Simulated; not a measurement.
Superlattices of relaxed bulk YSe (Fm-3m, 23.02 Å³/atom, gap on the mesh 0.00 eV) and YTe in the same structure; m/n counts planes of the exchanged element, first for YSe. Cell and atoms are relaxed, and the formation energy counts from both relaxed end members.

Level of theory: DFT PBEsol, scalar-relativistic, plane waves, PAW.

Cutoff 420 eV, Gaussian smearing of 0.10 eV, energies at zero smearing, symmetry of each start kept, no spin polarisation.

```json
{"start": "3/1 along [001]", "atoms": "8", "k mesh": "10×10×4", "formation energy (meV/atom)": "42.2", "volume (Å³/atom)": "24.37"}
{"start": "1/2 along [111]", "atoms": "6", "k mesh": "12×12×4", "formation energy (meV/atom)": "7.3", "volume (Å³/atom)": "26.37"}
{"start": "1/1 along [111]", "atoms": "4", "k mesh": "12×12×10", "formation energy (meV/atom)": "-15.9", "volume (Å³/atom)": "25.58"}
{"start": "4/4 along [001]", "atoms": "16", "k mesh": "8×8×2", "formation energy (meV/atom)": "15.7", "volume (Å³/atom)": "25.56"}
```

Zero in every row: gap on the mesh (eV).

Spin-orbit coupling is left out, which matters for the bands of heavy elements. Spin polarisation was left out, and a magnetic state may lie lower.

Small energy differences in metals hang on the k mesh (about 10 mJ/m² or 1 to 2 meV/atom on the mesh of the relaxation).

Cost: 4 runs of about 39 core-minutes in all, on Arm Neoverse V2 (shared hosts).